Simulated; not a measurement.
# MnI2 (P-3m1): a series of runs

Runs on MnI2. Level: PBEsol+U. Tasks: relaxation of cell and atoms.

All numbers are computed with an electronic-structure code; they aren't measurements. Logs are shortened: lines on timing, memory, paths and dates and some standing lists are left out, and cuts for length are marked.

## (1) Starting point

Symmetry: P-3m1, No. 164, trigonal system. The conventional cell has a = 4.160 Å, b = 4.160 Å, c = 6.820 Å, α = 90.00°, β = 90.00°, γ = 120.00°. Around I (site symmetry 3m) lie 3 Mn at 2.95 Å. Around Mn (site symmetry -3m) lie 6 I at 2.95 Å.

## (2) Relaxation of cell and atoms, PBEsol+U, collinear spin, ferromagnetic start

The input, input.yaml:

```yaml
crystal:
  lattice:
    - [4.16, 0.0, 0.0]
    - [-2.08, 3.6026656797, 0.0]
    - [0.0, 0.0, 6.82]
  atoms:
    - { symbol: I, position: [0.6666666667, 0.3333333333, 0.75] }
    - { symbol: I, position: [0.3333333333, 0.6666666667, 0.25] }
    - { symbol: Mn, position: [0.0, 0.0, 0.0], spin: 4.0 }
hamiltonian:
  xc: pbesol
  pseudopotentials: { kind: paw }
  hubbard: { sites: [{ species: Mn, l: d, u_eff: 4.0 }] }
magnetization:
  spin_polarized: true
kpoints:
  mp_grid: { grid: [7, 7, 4] }
scf:
  occupations: { method: fermi_dirac, width: 0.05 }
output:
  forces: true
  stress: true
  eigenvalues: true
relax:
  f_tol: 0.01
  max_steps: 40
  cell: { stress_tol: 0.05 }
```

Potentials or basis: built-in PAW.

Command:

```console
dft run input.yaml --threads 2 --pin off --max-ram 5632MiB --backend cpu --events-out ev --progress --plain --runs-dir out
```

Log:

```text
Warning: RAYON_NUM_THREADS=2 ignored (pool sized by the plan → 2); use --threads N
I: projections on atomic orbitals take those of the free atom [Kr] 4d10 5s2 5p5, of charge +0.00 (hamiltonian.pseudopotentials.projection_atoms); the dataset's partial waves leave at most 9.4e-6 of an orbital's norm unspanned inside its sphere
Mn: projections on atomic orbitals take those of the free atom [Ne] 3s2 3p6 3d5 4s2, of charge +0.00 (hamiltonian.pseudopotentials.projection_atoms); the dataset's partial waves leave at most 9.0e-7 of an orbital's norm unspanned inside its sphere
Engine: dft, x86_64-unknown-linux-gnu
Pseudopotentials: kind: paw
Pseudopotential: I, paw, valence charge 17, recommended cutoff 420 eV (normal), I.paw
Pseudopotential: Mn, paw, valence charge 15, recommended cutoff 420 eV (normal), Mn.paw
Functional definition: PBEsol
  exchange = pbesol_x
  correlation = pbesol_c
Crystal: 3 atoms, lattice volume = 102.212 Å³
Basis set: ecut = 420 eV, 1973 PW (Γ), exchange–correlation on 60×60×96 points (8 copies of the dense FFT grid, shifted against one another)
Bands: 32, of which v1, the nominal top of the filled ones, is band 25 counted from 1 (24 counted from 0)
Symmetry: 12 space group operations
Space group: P-3m1 (ITA 164), of the structure as read, at distance tolerance 4.7e-5 Å
Magnetic group: BNS 164.85 (UNI 1315), of the structure as read, at distance tolerance 4.7e-5 Å
k-points: 28 of 196
Non-local potential: I, projectors of the file, l = 0: 2, l = 1: 2, l = 2: 2, l = 3: 2
Non-local potential: Mn, projectors of the file, l = 0: 3, l = 1: 2, l = 2: 3, l = 3: 1
PAW form: soft (Blöchl's): semilocal exchange-correlation on the pseudo side does not see the compensation charge
PAW frozen core: I, regenerated for the run's functional, and the local potential with it (the file was generated under x = pbe(κ = 0.804, μ = 0.2195149727645171), c = pbe(β = 0.06672455060314922))
PAW frozen core: Mn, regenerated for the run's functional, and the local potential with it (the file was generated under x = pbe(κ = 0.804, μ = 0.2195149727645171), c = pbe(β = 0.06672455060314922))
PAW one-centre angular grid: I, 590 points (default); XC on 64 Gauss nodes
PAW one-centre angular grid: Mn, 590 points (default); XC on 64 Gauss nodes
Initial density: superposition of atomic densities (chi_scale 0.1, normalization cell, long waves kept (reshape's long-wave potential 0.12 eV rms))
Starting moments: Σ|m| = 4 μB on 1 of 3 sites
Initial wavefunctions: pseudopotential atomic-orbital guess
Functional: x = pbesol(κ = 0.804, μ = 0.12345679012345678), c = pbesol(β = 0.046)
SCF iter   1: F=—  HF=-18736.567482 eV  |F-HF|=—  |Δ(HF+E_count)|=         —  Δρ=1.44e-1 (↑6.40e-2 ↓1.44e-1)  dr2=7.08e1  dr2_m=1.66e0  M=2.413 μB ∫|m|=2.588 μB  β_m=0.30  ethr=3.10e-3  ⟨swp⟩=7.6  Hψ=7952  notcnv=0
preconditioner: auto → Kerker (q_TF=auto, 2.414 Å⁻¹)  [metal: Δε(μ)=0.007 eV  Ē_g=8.981 eV  σ=0.050 eV  W_gap=0.03  n_scr=22 (ndim 8)  ℏωp=16.8 eV  f_vac=0.076  D(μ)=8.48/eV (n_scr^D=98)]
spin=Collinear: Kerker preconditioning applied to the charge; magnetization (m = ρ↑ − ρ↓) channel mixes plain (no charge-response kernel on spin).
SCF iter   2: F=—  HF=-18733.679816 eV  |F-HF|=—  |Δ(HF+E_count)|=    2.89e0  Δρ=6.44e-2 (↑2.35e-2 ↓6.44e-2)  dr2=2.46e0  dr2_m=1.31e0  M=5.000 μB ∫|m|=5.000 μB  β_m=1.00  ethr=3.10e-3  ⟨swp⟩=4.0  Hψ=4753  notcnv=0  defer=68
[... 180 lines left out ...]
Free energy (F): -18733.692089 eV
Harris-Foulkes:  -18733.692089 eV  (|F-HF|=3.64e-11)
Internal energy: -18733.692089 eV  (E = F + TS)
E sigma→0 (E₀):  -18733.692089 eV
Fermi energy:    7.363047 eV
--- Per-component energies (eV) ---
  E_band       = -1128.136984
  E_kinetic    = 674.620297
  E_local      = -7095.306597  (includes V_loc(G=0)·N_el)
  E_nonlocal   = 77.469063
  E_hartree    = 3381.638029
  E_xc         = -362.738159
  E_vxc        = -395.995845  (∫ρ·V_xc dr)
  E_hubbard    = 0.513614  (on-site DFT+U / exact-exchange correction)
  E_vhub       = -9.496614  (the Hubbard potential's part of the band-sum identity)
  E_paw        = -10750.984993  (= ΣΔE_a)
  E_vpaw       = -1142.703412  (= ΣTr[D̂ρ^β])
  E_aug_tail   = 0.000053  (compensation charges beyond the density's cutoff)
  E_ewald      = -4659.897330
  E_core_change = 0.993934  (= ΣΔE_core)
  E_smearing   = -0.000000  (= −TS)
  E_closure    = -0.000000  (closes the sum)
  Σ components = -18733.692089   (vs F -18733.692089, Δ=0.00e0)
--- Forces (eV/Å), atoms counted from 1 ---
  atom   1  I     -0.00000000    -0.00000000     0.00020091
  atom   2  I     -0.00000000     0.00000000    -0.00020091
  atom   3  Mn     0.00000000     0.00000000     0.00000000
  max |Σ_I F_I| component: 4.63e-18 eV/Å
--- Stress (GPa, compression-positive) ---
        0.002272       0.000000       0.000000
       -0.000000       0.002272       0.000000
        0.000000       0.000000       0.012780
  P = ⅓ Tr σ = 0.0058 GPa (0.058 kbar)
--- Band table (eV; the first three rows and the last of 56) ---
  k-point 0 ↑: bands = ["-75.4625", "-44.3240", "-44.3240", "-44.3194", "-38.0603", "-38.0603", "-38.0600", "-38.0600", "-38.0490", "-38.0490", "-38.0481", "-38.0481", "-38.0434", "-38.0430", "-6.6317", "-5.8863", "0.6909", "0.7947", "0.7947", "1.2070", "1.2070", "2.4064", "5.4779", "5.4934", "5.4934", "5.9396", "5.9396", "9.0228", "10.1967", "12.2338", "12.2338", "13.8598"]
  k-point 1 ↑: bands = ["-75.4625", "-44.3240", "-44.3240", "-44.3194", "-38.0603", "-38.0603", "-38.0600", "-38.0600", "-38.0490", "-38.0490", "-38.0481", "-38.0481", "-38.0434", "-38.0430", "-6.5779", "-5.9619", "0.7617", "0.7957", "0.7957", "1.2068", "1.2068", "2.6252", "4.8443", "5.4479", "5.4479", "5.9947", "5.9947", "9.6103", "10.2488", "12.1543", "12.1543", "13.7608"]
  k-point 2 ↑: bands = ["-75.4625", "-44.3240", "-44.3240", "-44.3194", "-38.0603", "-38.0603", "-38.0600", "-38.0600", "-38.0489", "-38.0489", "-38.0481", "-38.0481", "-38.0433", "-38.0431", "-6.5077", "-6.0534", "0.7968", "0.7968", "0.8273", "1.2066", "1.2066", "3.0206", "4.1214", "5.4100", "5.4100", "6.0423", "6.0423", "10.1851", "10.2686", "12.0800", "12.0800", "13.7046"]
  k-point 27 ↓: bands = ["-70.5625", "-39.5047", "-39.5045", "-39.4965", "-38.0497", "-38.0493", "-38.0493", "-38.0489", "-38.0387", "-38.0381", "-38.0380", "-38.0378", "-38.0322", "-38.0322", "-5.6821", "-5.6166", "2.4076", "2.7921", "3.1509", "3.6735", "4.6946", "4.7900", "9.3291", "9.4206", "9.4825", "9.7012", "9.8054", "11.1888", "11.7203", "12.1262", "13.3917", "14.0210"]
--- Relaxed structure (6 steps of the walk, 6 accepted, 1 SCFs on fresh bases) ---
  F+E_penalty+E_count = -18733.69208932 eV   max|allowed force component| = 2.009e-4 eV/Å   (the final SCF, on the basis selected at the relaxed cell)
  cell:  # Å, volume = 102.8772 Å³
    - [4.129086712323101, 9.246097180795771e-34, 6.560346513049769e-18]
    - [-2.0645433561615505, 3.5758939873005735, -3.280173256524883e-18]
    - [1.0755183466170203e-17, -1.0487880710753563e-32, 6.9675540376615155]
  atoms:
    - { symbol: I, position: [0.6666666666666666, 0.3333333333333333, 0.7616575400602339] }
    - { symbol: I, position: [0.3333333333333333, 0.6666666666666666, 0.23834245993976597] }
    - { symbol: Mn, position: [1.5284301559985155e-34, -1.6705771812485423e-36, -2.0348662474801254e-18] }
```

It took 96 s on 2 threads of Intel Xeon at 2.50GHz (Skylake/Cascade Lake), shared host; peak memory 0.58 GiB.

What came out:

- Free energy: -18733.6921 eV
- Relaxed volume: 34.29 Å³/atom
- Relaxed cell: a = 4.129 Å, b = 4.129 Å, c = 6.968 Å, α = 90.00°, β = 90.00°, γ = 120.00°
- Space group after relaxing (to 0.05 Å): P-3m1 (No. 164)
- Energy gained by relaxing: 7.3 meV/atom
- Ionic steps: 8
- Pressure after relaxing: 0.0 GPa
- Band gap on the k mesh: 2.66 eV, indirect (least direct gap 2.84 eV)
- Net moment: 5.00 μB per cell
- Absolute moment: 5.00 μB per cell
- Site moments: I +0.04; Mn +4.62 μB

Step by step:
| step | energy change (eV) | largest force (eV/Å) | volume (Å³) |
| --- | --- | --- | --- |
| 1 | 0.0000 | 0.3109 | 102.21 |
| 2 | -0.0049 | 0.2657 | 104.03 |
| 3 | -0.0209 | 0.0078 | 102.56 |
| 4 | -0.0216 | 0.0052 | 102.34 |
| 5 | -0.0218 | 0.0019 | 102.45 |
| 6 | -0.0219 | 0.0002 | 102.88 |
| 7 | -0.0220 | 0.0002 | 102.88 |
| 8 | -0.0220 | 0.0002 | 102.88 |

Final structure:
```
I Mn
1.0
     4.12909    0.00000    0.00000
    -2.06454    3.57589    0.00000
     0.00000    0.00000    6.96755
I Mn
2 1
Direct
  0.66667 0.33333 0.76166
  0.33333 0.66667 0.23834
  0.00000 0.00000 0.00000
```

Eigenvalues of the final occupation matrices:
```csv
site,spin,trace,eigenvalues
site 1,1,4.99,1.00 1.00 1.00 1.00 1.00
site 1,2,0.27,0.02 0.02 0.02 0.11 0.11
```

Caveat: the magnetic or orbital state may not be the lowest; odd divisions of the mesh miss points on the zone boundary, where band edges often lie, so the gap on the mesh can be too wide; the plane-wave basis is chosen anew once the cell has moved, so the energies of steps on either side of that aren't comparable; spin-orbit coupling is left out, which moves the levels of the heavy elements; this functional lacks dispersion, which binds the layers, so the pressure and a relaxed spacing across them are unreliable; the PAW data sets come from PBE, with cores solved anew for the run's functional, which leaves a small shift of forces and pressure.

## (3) Relaxation of cell and atoms, PBEsol+U, collinear spin, ferromagnetic start

input.yaml: that of step 2 with these lines changed.

```diff
@@ -12,3 +12,3 @@
   pseudopotentials: { kind: paw }
-  hubbard: { sites: [{ species: Mn, l: d, u_eff: 4.0 }] }
+  hubbard: { sites: [{ species: Mn, l: d, u_eff: 5.0 }] }
 magnetization:
```

Potentials or basis: built-in PAW.

Command:

```console
dft run input.yaml --threads 2 --pin off --max-ram 5632MiB --backend cpu --events-out ev --progress --plain --runs-dir out
```

It took 1.7 min on 2 threads of Intel Xeon at 2.50GHz (Skylake/Cascade Lake), shared host; peak memory 0.58 GiB.

The run converged. Its results:

- Free energy: -18733.5718 eV
- Relaxed volume: 34.63 Å³/atom
- Relaxed cell: a = 4.144 Å, b = 4.144 Å, c = 6.984 Å, α = 90.00°, β = 90.00°, γ = 120.00°
- Space group after relaxing (to 0.05 Å): P-3m1 (No. 164)
- Energy gained by relaxing: 5.0 meV/atom
- Ionic steps: 8
- Pressure after relaxing: 0.0 GPa
- Band gap on the k mesh: 2.90 eV, indirect (least direct gap 3.08 eV)
- Net moment: 5.00 μB per cell
- Absolute moment: 5.00 μB per cell
- Site moments: I +0.03; Mn +4.66 μB

Step by step:
| step | energy change (eV) | largest force (eV/Å) | volume (Å³) |
| --- | --- | --- | --- |
| 1 | 0.0000 | 0.2579 | 102.21 |
| 2 | -0.0010 | 0.2383 | 104.62 |
| 3 | -0.0140 | 0.0044 | 103.26 |
| 4 | -0.0145 | 0.0043 | 103.19 |
| 5 | -0.0148 | 0.0044 | 103.78 |
| 6 | -0.0148 | 0.0013 | 103.88 |
| 7 | -0.0151 | 0.0013 | 103.88 |
| 8 | -0.0151 | 0.0013 | 103.88 |

Final structure:
```yaml
crystal:
  lattice:
    - [4.14430, 0.00000, 0.00000]
    - [-2.07215, 3.58907, 0.00000]
    - [0.00000, 0.00000, 6.98403]
  atoms:
    - { symbol: I, position: [0.66667, 0.33333, 0.76147] }
    - { symbol: I, position: [0.33333, 0.66667, 0.23853] }
    - { symbol: Mn, position: [0.00000, 0.00000, 0.00000] }
```

Levels at points of the mesh, in eV from the valence-band top:
Spin up:
```tsv
k point	band 25	band 26	band 27	band 28	band 29	band 30
(0.00, 0.00, 0.00)	-0.48	-0.10	-0.10	2.98	4.19	6.21
(0.00, 0.00, -0.50)	-0.56	0.00	0.00	4.12	4.26	6.05
```
Spin down:
| k point | band 20 | band 21 | band 22 | band 23 | band 24 | band 25 |
| --- | --- | --- | --- | --- | --- | --- |
| (0.00, 0.00, 0.00) | -0.41 | -0.39 | -0.39 | 3.45 | 3.54 | 3.54 |
| (0.00, 0.00, -0.50) | -1.03 | -0.47 | -0.47 | 3.49 | 3.54 | 3.54 |

Eigenvalues of the final occupation matrices:
| site | spin | trace | eigenvalues |
| --- | --- | --- | --- |
| site 1 | 1 | 4.99 | 1.00 1.00 1.00 1.00 1.00 |
| site 1 | 2 | 0.24 | 0.02 0.02 0.02 0.09 0.09 |

Caveat: the magnetic or orbital state may not be the lowest; odd divisions of the mesh miss points on the zone boundary, where band edges often lie, so the gap on the mesh can be too wide; the plane-wave basis is chosen anew once the cell has moved, so the energies of steps on either side of that aren't comparable; spin-orbit coupling is left out, which moves the levels of the heavy elements; this functional lacks dispersion, which binds the layers, so the pressure and a relaxed spacing across them are unreliable; the PAW data sets come from PBE, with cores solved anew for the run's functional, which leaves a small shift of forces and pressure. The state reached can hang on the start; a lower one may exist.

[end of part 1 of 2]
